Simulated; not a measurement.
Structure: KScO2 (R-3m) from a database of computed structures, at its r2SCAN minimum. It is trigonal, R-3m (No. 166); conventional cell a = 3.213 Å, c = 18.315 Å, 13.65 Å³ an atom. Around K lie 6 O at 2.70 Å; around Sc lie 6 O at 2.15 Å; around O lie 3 Sc at 2.15 Å and 3 K at 2.70 Å.

```cif
data_structure
_symmetry_space_group_name_H-M 'R-3m:H'
_symmetry_Int_Tables_number 166
_cell_length_a 3.2132
_cell_length_b 3.2132
_cell_length_c 18.3147
_cell_angle_alpha 90.000
_cell_angle_beta 90.000
_cell_angle_gamma 120.000
_cell_volume 163.76
loop_
_atom_site_label
_atom_site_type_symbol
_atom_site_symmetry_multiplicity
_atom_site_Wyckoff_symbol
_atom_site_fract_x
_atom_site_fract_y
_atom_site_fract_z
_atom_site_occupancy
K1 K 3 a 0.00000 0.00000 0.00000 1
Sc1 Sc 3 b 0.66667 0.33333 0.83333 1
O1 O 6 c 0.00000 0.00000 0.77403 1
```

The questions ask for values computed with an electronic-structure code on this geometry. (Simulation; spin polarisation is off.)

Task: What gap does r2SCAN give, and where are the band edges?

Result: The r2SCAN gap is indirect, 4.18 eV (Γ to F), below the direct gap of 4.66 eV at F.

Task: What does HSE06 give for the gap (6×6×6 mesh)?

Result: With HSE06 the valence top lies at Γ and the conduction bottom at F, 5.36 eV higher; the smallest vertical gap, at F, is 5.89 eV. The gap differs by +1.18 eV from r2SCAN's.

Task: Estimate the gap with DDH-PBE0 on 6×6×6.

Result: DDH-PBE0 gives an indirect gap of 6.20 eV, from Γ to F; the least direct gap is 6.74 eV at F. The share of exact exchange is 0.259. The gap differs by +2.02 eV from r2SCAN's.

Task: How does the gap change from r2SCAN to PBE0 (6×6×6)?

Result: With PBE0 the valence top lies at Γ and the conduction bottom at F, 6.11 eV higher; the smallest vertical gap, at F, is 6.65 eV. The gap differs by +1.93 eV from r2SCAN's.

Task: Roughly how does the cost of the PBE0 run (6×6×6) compare with r2SCAN's (10×10×10)?

Result: About 13 times as much (5 core-minutes against 23 core-seconds, on 2 threads of Arm Neoverse V1, with other jobs on the host).

Task: How strongly does the crystal screen a field with clamped ions (r2SCAN)?

Result: ε∞: 3.81 along x and y, 3.18 along z. Born charges, averaged over directions: K +1.24, Sc +3.53, O -2.38 e.

Task: Relaxed again with PBEsol, is the cell stable at the zone centre, and where do its optical modes lie?

Result: The zone-centre optical frequencies run from 126 to 522 cm⁻¹, none imaginary (the rest of the zone wasn't tested). With the long-range field the highest mode reaches 599 cm⁻¹.
